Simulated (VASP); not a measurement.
# Al3Cu2 (P-3m1) in VASP: further runs, part 2 of 3

VASP 6.6.1. Earlier steps stand in the parts before.

**3. Equation of state, PBEsol, 13.61 Å³/atom (volume scaled by 0.94)**

Contents of INCAR:

```
ALGO = Normal
EDIFF = 1E-7
ENCUT = 520
GGA = PS
ISIF = 2
ISMEAR = -1
KPAR = 2
LASPH = True
LCHARG = False
LREAL = False
LWAVE = False
NBANDS = 24
NELM = 60
PREC = Accurate
SIGMA = 0.05
```

Contents of KPOINTS:

```
k-points
0
Gamma
  8 8 6
```

Contents of POSCAR:

```
Al3Cu2
1.0
    4.0084189809      0.0000000000      0.0000000000
   -2.0042094905      3.4713926665      0.0000000000
    0.0000000000      0.0000000000      4.8908566584
Cu Al
2 3
Direct
    0.6666666667      0.3333333333      0.1604878700
    0.3333333333      0.6666666667      0.8395121300
    0.6666666667      0.3333333333      0.6500746500
    0.3333333333      0.6666666667      0.3499253500
    0.0000000000      0.0000000000      0.0000000000
```

Potentials or basis: VASP PAW PBE potentials, release 64 (Cu, Al).

Launch:

```sh
> cat potpaw_PBE.64/Cu/POTCAR potpaw_PBE.64/Al/POTCAR > POTCAR
> mpirun -np 2 vasp_std > vasp.out
```

OUTCAR:

```text
EDIFF = 1E-7
   ENCUT = 520
   GGA = PS
   ISIF = 2
   ISMEAR = -1
   LASPH = True
   LREAL = False
   NELM = 60
   PREC = Accurate

 Found     50 irreducible k-points:

 Following reciprocal coordinates:
            Coordinates               Weight
  0.000000  0.000000  0.000000      1.000000
  0.125000  0.000000  0.000000      6.000000
  0.250000  0.000000  0.000000      6.000000
  0.375000  0.000000  0.000000      6.000000
[... 244 lines left out ...]
  --------------------------------------------------------------------------------------
  -------------------------------------------------------------------------------------
  Total        3.6603215      3.6603215      3.6913282     -0.0000000     -0.0000000     -0.0000000
  in kB       86.1723675     86.1723675     86.9023370     -0.0000000     -0.0000000     -0.0000000
  external PRESSURE =      86.4156907 kB  Pullay stress =       0.0000000 kB

 VOLUME and BASIS-vectors are now :
 -----------------------------------------------------------------------------
  energy-cutoff  :      520.00
  volume of cell :       68.06
      direct lattice vectors                 reciprocal lattice vectors
     4.008418981  0.000000000  0.000000000     0.249474919  0.144034412  0.000000000
    -2.004209491  3.471392666  0.000000000     0.000000000  0.288068823  0.000000000
     0.000000000  0.000000000  4.890856658     0.000000000  0.000000000  0.204463158

 POSITION                                       TOTAL-FORCE (eV/Angst)
 -----------------------------------------------------------------------------------
      2.00421      1.15713      0.78492         0.000000     -0.000000     -0.096775
     -0.00000      2.31426      4.10593        -0.000000      0.000000      0.096775
      2.00421      1.15713      3.17942        -0.000000      0.000000     -0.098943
     -0.00000      2.31426      1.71143         0.000000     -0.000000      0.098943
      0.00000      0.00000      0.00000         0.000000      0.000000     -0.000000
 -----------------------------------------------------------------------------------
    total drift:                               -0.000000      0.000000      0.000000

  FREE ENERGIE OF THE ION-ELECTRON SYSTEM (eV)
  ---------------------------------------------------
  free  energy   TOTEN  =       -21.6026255181 eV

  energy  without entropy=      -21.5950287665  energy(sigma->0) =      -21.59882714
```

OSZICAR:

```text
N       E                     dE             d eps       ncg     rms          rms(c)
DAV:   1     0.175519873904E+03    0.17552E+03   -0.12425E+04  2408   0.152E+03
DAV:   2    -0.155457446088E+02   -0.19107E+03   -0.17771E+03  2424   0.292E+02
DAV:   3    -0.264896075485E+02   -0.10944E+02   -0.10376E+02  3160   0.925E+01
DAV:   4    -0.267971067742E+02   -0.30750E+00   -0.30707E+00  3392   0.133E+01
DAV:   5    -0.268032661922E+02   -0.61594E-02   -0.61591E-02  3448   0.175E+00    0.212E+01
DAV:   6    -0.293247121320E+02   -0.25214E+01   -0.85758E+01  2840   0.263E+02    0.164E+01
DAV:   7    -0.218344982813E+02    0.74902E+01   -0.23697E+01  2928   0.112E+02    0.286E+00
DAV:   8    -0.216522305867E+02    0.18227E+00   -0.22523E+00  3976   0.316E+01    0.191E+00
DAV:   9    -0.216031743669E+02    0.49056E-01   -0.21459E-01  3640   0.106E+01    0.361E-01
DAV:  10    -0.216043981010E+02   -0.12237E-02   -0.12496E-02  3808   0.298E+00    0.332E-01
DAV:  11    -0.216026006627E+02    0.17974E-02   -0.46670E-03  3128   0.201E+00    0.648E-02
DAV:  12    -0.216026328862E+02   -0.32224E-04   -0.31940E-04  3048   0.174E-01    0.247E-02
DAV:  13    -0.216026263126E+02    0.65736E-05   -0.49595E-05  3664   0.181E-01    0.737E-03
DAV:  14    -0.216026257983E+02    0.51428E-06   -0.43859E-06  3648   0.339E-02    0.305E-03
DAV:  15    -0.216026255911E+02    0.20725E-06   -0.17507E-07  1928   0.121E-02    0.125E-03
DAV:  16    -0.216026255181E+02    0.72945E-07   -0.12761E-07  1888   0.642E-03
   1 F= -.21602626E+02 E0= -.21598827E+02  d E =-.759675E-02
```

It took 50 s on 2 MPI ranks of Intel Xeon Platinum 8488C (Sapphire Rapids), shared host; peak memory 0.2 GiB.

What came out:

```
Free energy            : -21.6026 eV
Pressure               : 8.6 GPa
Largest force          : 0.099 eV/Å
Band gap on the k mesh : none (metal or under the smearing width)
```

Caveat: the PAW data sets were made with another functional, which shifts forces and pressure a little.

**4. Equation of state, PBEsol, 13.90 Å³/atom (volume scaled by 0.96)**

INCAR is that of step 3.

KPOINTS is that of step 3.

POSCAR: that of step 3 with these lines changed.

```diff
@@ -2,5 +2,5 @@
 1.0
-    4.0084189809      0.0000000000      0.0000000000
-   -2.0042094905      3.4713926665      0.0000000000
-    0.0000000000      0.0000000000      4.8908566584
+    4.0366482137      0.0000000000      0.0000000000
+   -2.0183241069      3.4958398992      0.0000000000
+    0.0000000000      0.0000000000      4.9253004458
 Cu Al
```

Launch:

```sh
> cat potpaw_PBE.64/Cu/POTCAR potpaw_PBE.64/Al/POTCAR > POTCAR
> mpirun -np 2 vasp_std > vasp.out
```

Run time: 47 s. Hardware: 2 MPI ranks of Intel Xeon Platinum 8488C (Sapphire Rapids), shared host; peak memory 0.21 GiB.

It converged, with:

```
Free energy            : -21.6672 eV
Pressure               : 5.6 GPa
Largest force          : 0.083 eV/Å
Band gap on the k mesh : none (metal or under the smearing width)
```

Caveat: the PAW data sets were made with another functional, which shifts forces and pressure a little.

**5. Equation of state, PBEsol, 14.19 Å³/atom (volume scaled by 0.98)**

INCAR is that of step 4.

KPOINTS is that of step 4.

POSCAR: that of step 4 with these lines changed.

```diff
@@ -2,5 +2,5 @@
 1.0
-    4.0366482137      0.0000000000      0.0000000000
-   -2.0183241069      3.4958398992      0.0000000000
-    0.0000000000      0.0000000000      4.9253004458
+    4.0644880466      0.0000000000      0.0000000000
+   -2.0322440233      3.5199499017      0.0000000000
+    0.0000000000      0.0000000000      4.9592691085
 Cu Al
```

Launch:

```sh
> cat potpaw_PBE.64/Cu/POTCAR potpaw_PBE.64/Al/POTCAR > POTCAR
> mpirun -np 2 vasp_std > vasp.out
```

Run time: 48 s. Hardware: 2 MPI ranks of Intel Xeon Platinum 8488C (Sapphire Rapids), shared host; peak memory 0.21 GiB.

Results (log left out):

```yaml
Free_energy: -21.7059 eV
Pressure: 2.9 GPa
Largest_force: 0.071 eV/Å
Band_gap_on_the_k_mesh: none (metal or under the smearing width)
```

Caveat: the PAW data sets were made with another functional, which shifts forces and pressure a little.

**6. Equation of state, PBEsol, 14.77 Å³/atom (volume scaled by 1.02)**

INCAR is that of step 5.

KPOINTS is that of step 5.

POSCAR: that of step 5 with these lines changed.

```diff
@@ -2,5 +2,5 @@
 1.0
-    4.0644880466      0.0000000000      0.0000000000
-   -2.0322440233      3.5199499017      0.0000000000
-    0.0000000000      0.0000000000      4.9592691085
+    4.1190514440      0.0000000000      0.0000000000
+   -2.0595257220      3.5672031900      0.0000000000
+    0.0000000000      0.0000000000      5.0258444232
 Cu Al
```

Potentials or basis: VASP PAW PBE potentials, release 64 (Cu, Al).

Launch:

```sh
> cat potpaw_PBE.64/Cu/POTCAR potpaw_PBE.64/Al/POTCAR > POTCAR
> mpirun -np 2 vasp_std > vasp.out
```

It took 44 s on 2 MPI ranks of Intel Xeon Platinum 8488C (Sapphire Rapids), shared host; peak memory 0.22 GiB.

It converged, with:

```yaml
Free_energy: -21.7165 eV
Pressure: -1.7 GPa
Largest_force: 0.053 eV/Å
Band_gap_on_the_k_mesh: none (metal or under the smearing width)
```

Caveat: the PAW data sets were made with another functional, which shifts forces and pressure a little.

**7. Equation of state, PBEsol, 15.06 Å³/atom (volume scaled by 1.04)**

INCAR is that of step 6.

KPOINTS is that of step 6.

POSCAR: that of step 6 with these lines changed.

```diff
@@ -2,5 +2,5 @@
 1.0
-    4.1190514440      0.0000000000      0.0000000000
-   -2.0595257220      3.5672031900      0.0000000000
-    0.0000000000      0.0000000000      5.0258444232
+    4.1457992808      0.0000000000      0.0000000000
+   -2.0728996404      3.5903674961      0.0000000000
+    0.0000000000      0.0000000000      5.0584806911
 Cu Al
```

Launch:

```sh
> cat potpaw_PBE.64/Cu/POTCAR potpaw_PBE.64/Al/POTCAR > POTCAR
> mpirun -np 2 vasp_std > vasp.out
```

It took 44 s on 2 MPI ranks of Intel Xeon Platinum 8488C (Sapphire Rapids), shared host; peak memory 0.22 GiB.

The run converged. Its results:

```yaml
Free_energy: -21.6931 eV
Pressure: -3.6 GPa
Largest_force: 0.045 eV/Å
Band_gap_on_the_k_mesh: none (metal or under the smearing width)
```

Caveat: the PAW data sets were made with another functional, which shifts forces and pressure a little.

**8. Equation of state, PBEsol, 15.35 Å³/atom (volume scaled by 1.06)**

INCAR is that of step 7.

KPOINTS is that of step 7.

POSCAR: that of step 7 with these lines changed.

```diff
@@ -2,5 +2,5 @@
 1.0
-    4.1457992808      0.0000000000      0.0000000000
-   -2.0728996404      3.5903674961      0.0000000000
-    0.0000000000      0.0000000000      5.0584806911
+    4.1722063576      0.0000000000      0.0000000000
+   -2.0861031788      3.6132366955      0.0000000000
+    0.0000000000      0.0000000000      5.0907011820
 Cu Al
```

Launch:

```sh
> cat potpaw_PBE.64/Cu/POTCAR potpaw_PBE.64/Al/POTCAR > POTCAR
> mpirun -np 2 vasp_std > vasp.out
```

It took 42 s on 2 MPI ranks of Intel Xeon Platinum 8488C (Sapphire Rapids), shared host; peak memory 0.22 GiB.

Results (log left out):

| Item | Value |
| --- | --- |
| Free energy | -21.6533 eV |
| Pressure | -5.3 GPa |
| Largest force | 0.039 eV/Å |
| Band gap on the k mesh | none (metal or under the smearing width) |

Caveat: the PAW data sets were made with another functional, which shifts forces and pressure a little.

**9. Single point, PBEsol (atoms moved at random, drawn with an rms of 0.05 Å)**

INCAR is that of step 8.

KPOINTS is that of step 8.

Contents of POSCAR:

```
Al3Cu2
1.0
    4.0919516368      0.0000000000      0.0000000000
   -2.0459758184      3.5437340685      0.0000000000
    0.0000000000      0.0000000000      4.9927787000
Cu Al
2 3
Direct
    0.6697860000      0.3318200000      0.1676770000
    0.3286120000      0.6635430000      0.8410520000
    0.6599730000      0.3228990000      0.6548700000
    0.3422280000      0.6633170000      0.3503880000
    0.0181260000      0.0049460000     -0.0002010000
```

Potentials or basis: VASP PAW PBE potentials, release 64 (Cu, Al).

Launch:

```sh
> cat potpaw_PBE.64/Cu/POTCAR potpaw_PBE.64/Al/POTCAR > POTCAR
> mpirun -np 2 vasp_std > vasp.out
```

OUTCAR:

```text
EDIFF = 1E-7
   ENCUT = 520
   GGA = PS
   ISIF = 2
   ISMEAR = -1
   LASPH = True
   LREAL = False
   NELM = 60
   PREC = Accurate

 ion  position               nearest neighbor table
   1  0.670  0.332  0.168-   3 2.43   5 2.46   4 2.51   5 2.53   5 2.54   4 2.54   4 2.55   3 2.56

   2  0.329  0.664  0.841-   5 2.44   4 2.45   5 2.47   3 2.51   4 2.54   3 2.55   3 2.56   5 2.57

   3  0.660  0.323  0.655-   1 2.43   2 2.51   2 2.55   2 2.56   1 2.56   4 2.78   4 2.79   5 2.85
                             4 2.86   5 2.95   5 2.97
   4  0.342  0.663  0.350-   2 2.45   1 2.51   1 2.54   2 2.54   1 2.55   3 2.78   3 2.79   3 2.86
                             5 2.92   5 2.94   5 2.97
   5  0.018  0.005  1.000-   2 2.44   1 2.46   2 2.47   1 2.53   1 2.54   2 2.57   3 2.85   4 2.92
                             4 2.94   3 2.95   4 2.97   3 2.97

  LATTYP: Found a hexagonal cell.
 ALAT       =     4.0919516368
 C/A-ratio  =     1.2201460680

  Lattice vectors:

 A1 = (   4.0919516368,   0.0000000000,   0.0000000000)
[... 182 lines left out ...]

 E-fermi :   8.2790     XC(G=0): -11.0702

 val. band max:        8.2584045471   @ k =   0.3750  -0.0000   0.5000
 cond. band min:       8.2835214651   @ k =   0.0000   0.3750   0.5000
 fundamental gap:      0.0251169180
 Fermi energy:         8.2790221978

 k-point     1 :       0.0000    0.0000    0.0000
  band No.  band energies     occupation
      1      -2.9627      2.00000
      2       1.8402      2.00000
      3       2.4243      2.00000
      4       2.9522      2.00000
      5       2.9565      2.00000
      6       3.3081      2.00000
[... 637 lines left out ...]
     23      14.9914      0.00000
     24      17.0738      0.00000

 [... further k-points ...]

------------------------ aborting loop because EDIFF is reached ----------------------------------------

  FORCE on cell =-STRESS in cart. coord.  units (eV):
  Direction    XX          YY          ZZ          XY          YZ          ZX
  --------------------------------------------------------------------------------------
  -------------------------------------------------------------------------------------
  Total        0.2774158      0.4549775      0.2922652     -0.2208634     -0.0023267     -0.0141862
  in kB        6.1391432     10.0685416      6.4677587     -4.8876534     -0.0514887     -0.3139374
  external PRESSURE =       7.5584812 kB  Pullay stress =       0.0000000 kB

 VOLUME and BASIS-vectors are now :
 -----------------------------------------------------------------------------
  energy-cutoff  :      520.00
  volume of cell :       72.40
      direct lattice vectors                 reciprocal lattice vectors
     4.091951637  0.000000000  0.000000000     0.244382165  0.141094109  0.000000000
    -2.045975818  3.543734069  0.000000000     0.000000000  0.282188217  0.000000000
     0.000000000  0.000000000  4.992778700     0.000000000  0.000000000  0.200289270

 POSITION                                       TOTAL-FORCE (eV/Angst)
 -----------------------------------------------------------------------------------
      2.06184      1.17588      0.83717         0.264917      0.076717     -0.183809
     -0.01293      2.35142      4.19919         0.246488      0.002628      0.043745
      2.03993      1.14427      3.26962         0.123769      0.154055     -0.079477
      0.04325      2.35062      1.74941        -0.112184      0.012933      0.144701
      0.06405      0.01753      4.99178        -0.522990     -0.246334      0.074840
 -----------------------------------------------------------------------------------
    total drift:                               -0.000056     -0.000615     -0.000223

  FREE ENERGIE OF THE ION-ELECTRON SYSTEM (eV)
  ---------------------------------------------------
  free  energy   TOTEN  =       -21.6916187268 eV

  energy  without entropy=      -21.6825239634  energy(sigma->0) =      -21.68707135
```

It took 2.8 min on 2 MPI ranks of Intel Xeon Platinum 8488C (Sapphire Rapids), shared host; peak memory 0.38 GiB.

What came out:

```yaml
Free_energy: -21.6916 eV
Pressure: 0.8 GPa
Largest_force: 0.583 eV/Å
Band_gap_on_the_k_mesh: none (metal or under the smearing width)
```

Forces in eV/Å, atoms in the order of the input:
```
Cu   0.265  0.077 -0.184
Cu   0.246  0.003  0.044
Al   0.124  0.154 -0.079
Al  -0.112  0.013  0.145
Al  -0.523 -0.246  0.075
```

Caveat: the PAW data sets were made with another functional, which shifts forces and pressure a little.

(Continued in part 3 of 3.)
